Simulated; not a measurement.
Clean, relaxed (111) surface of Ir, space group Fm-3m (No. 225) (top face towards +c; atoms held fixed, by place in the list: 1, 2, 3, 4, 5, 6, 7, 8):

```xyz
16
Lattice="5.4313 0.0000 0.0000 -2.7157 4.7037 0.0000 0.0000 0.0000 23.6520" Properties=species:S:1:pos:R:3 pbc="T T T"
Ir    1.3578    0.7839    8.5000
Ir    0.0000    3.1358    8.5000
Ir    4.0735    0.7839    8.5000
Ir    2.7157    3.1358    8.5000
Ir    2.7157    1.5679   10.7173
Ir    1.3578    3.9197   10.7173
Ir    0.0000    1.5679   10.7173
Ir   -1.3578    3.9197   10.7173
Ir   -1.3578    2.3518   12.9030
Ir    0.0000    0.0000   12.9030
Ir    1.3578    2.3518   12.9030
Ir    2.7157    0.0000   12.9030
Ir    0.0000    3.1358   15.0911
Ir    1.3578    0.7839   15.0911
Ir    2.7157    3.1358   15.0911
Ir    4.0735    0.7839   15.0911
```

Method: DFT PBE+D3(BJ), scalar-relativistic, plane waves, PAW. Cutoff 420 eV; k points 6×6×1 on the computed 16-atom cell (Γ-centred); Gaussian smearing, width 0.10 eV; no spin polarisation. The cell repeats along c with a dipole correction in the vacuum.

HfCl₃ is put at the hollow (Ir-Ir-Ir) at (0.17, 0.33) site, one adsorbate per 25.5 Å², and relaxed. The adsorption energy is E(slab + adsorbate) − E(slab) − E(free adsorbate, spin-polarised where open-shell). Heights count from the highest slab atom after relaxation. Bonded neighbours lie within 1.25 times the sum of covalent radii (1.35 for H) and, on that scale, within 12 % of the closest. With the adsorbate the cell is lengthened along c to keep the vacuum.

Q: How strongly does it bind, and where does its anchoring atom end?

A: -2.83 eV; at (0.17, 0.33), 3 bonded neighbours (Ir).

Q: How high does its anchoring atom sit over the highest slab atom, and what is the shortest contact with the surface?

A: 2.46 Å; Hf–Ir 2.94 Å.

Q: The clean face has a work function of 5.43 eV. How does the adsorbate change it?

A: By +1.01 eV.

Q: Does the adsorbate stay in one piece?

A: Yes.

Each end is the local minimum or symmetric point that its start leads to. The slab is only 6.7 Å thick, so the energies aren't converged with thickness.

Spin polarisation was left out, and a magnetic state may lie lower.

Wall-clock times, where recorded: PBE+D3(BJ) cell relaxation, 1.9 s on 4 threads; PBE+D3(BJ) relaxation (4 runs, 4 to 20 atoms), 74 s to 4.2 min each on 1 to 4 threads. They ran on AMD EPYC 7R43 (Zen 3) or Intel Xeon Platinum 8488C (Sapphire Rapids), where recorded. Launch command of the longest: `dft run input.yaml --threads 4 --pin off --max-ram 10240MiB --backend cpu --events-out ev --progress --plain --runs-dir out`. Each time covers all that its run computed. Some hosts were shared, so the times are rough. The program was a development build.
